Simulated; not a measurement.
## ZnO (P6_3mc), random displacements

Level of theory: DFT PBE, scalar-relativistic, plane waves, PAW. Settings: plane waves to 420 eV, k-mesh 12×12×6 (Γ-centred), Gaussian smearing 0.05 eV. No spin polarisation. Energies are free energies at this smearing, counted from the undisturbed cell; pressure is positive in compression.

The undisturbed cell (as given, not relaxed at this level):

```xyz
4
Lattice="3.2494 0.0000 0.0000 -1.6247 2.8141 0.0000 0.0000 0.0000 5.2038" Properties=species:S:1:pos:R:3 pbc="T T T"
Zn    0.0000    1.8760    0.0000
Zn    1.6247    0.9380    2.6019
O     0.0000    1.8760    1.9884
O     1.6247    0.9380    4.5903
```

The atoms are displaced (Å, in the unstrained cell):

| atom | ux | uy | uz |
| --- | --- | --- | --- |
| Zn1 | -0.248 | -0.304 | 0.414 |
| Zn2 | 0.088 | 0.041 | -0.078 |
| O3 | 0.017 | 0.250 | -0.181 |
| O4 | 0.143 | 0.013 | -0.155 |

The cell is not strained.

Problem. What are the energy change, the stress and the forces?

Solution. ΔE = 760.8 meV/atom; stress (xx, yy, zz, yz, xz, xy; compression positive) (5.77, 21.65, 59.13, 25.86, 11.78, 7.91) GPa; gap on the mesh 0.76 eV.
| atom | Fx (eV/Å) | Fy | Fz |
| --- | --- | --- | --- |
| Zn1 | -1.59 | -3.64 | -13.60 |
| Zn2 | -0.31 | 1.59 | 2.66 |
| O3 | 2.68 | 2.43 | 10.81 |
| O4 | -0.78 | -0.37 | 0.13 |

Cost: 1 run of about 0.36 core-minutes, on Intel Xeon 6975P-C (Granite Rapids) (shared hosts).